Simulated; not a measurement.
# Mo2N: two-dimensional strain map

Computed with an electronic-structure code, DFT PBE, scalar-relativistic, plane waves, PAW. The runs took a 420 eV cutoff, a Γ-centred 16×16×16 mesh and Gaussian smearing (0.15 eV). No spin polarisation. Energies are free energies at this smearing, counted from the undisturbed cell; pressure is positive in compression.

The undisturbed cell (relaxed at this level; it needn't be the usual structure):

```
CELL_PARAMETERS angstrom
-2.12672 2.12672 4.01470
2.12672 -2.12672 4.01470
2.12672 2.12672 -4.01470
ATOMIC_POSITIONS crystal
Mo 0.26068 0.26068 0.00000
Mo 0.01068 0.51068 0.50000
Mo 0.48932 0.98932 0.50000
Mo 0.73932 0.73932 0.00000
N 0.00000 0.00000 0.00000
N 0.75000 0.25000 0.50000
```

The cell is strained by p along both x and y and by q along z, fractional coordinates fixed. Points are written (p, q).

Energy above the undisturbed cell in meV/atom (a dash: not computed):

```
 p \ q  -0.030  -0.015  0.000  0.030
-0.030   105.5    74.6   55.0   43.6
 0.000    20.2       –    0.0   16.1
 0.030    36.9       –   44.2   85.1
```

Pressure in GPa:

```csv
p \ q,-0.030,-0.015,0.000,0.030
-0.030,34.7,28.0,22.1,12.1
0.000,10.6,–,0.0,-8.2
0.030,-6.6,–,-15.6,-22.4
```

Timing: 10 of the runs behind this (PBE single point; inputs of 6 atoms) took 17 to 46 s of wall time each (median 18 s), on 1 to 2 threads of AMD EPYC 7B13 (Zen 3) or Arm Neoverse V2. The hosts were shared, so the times are rough. The program was a development build.
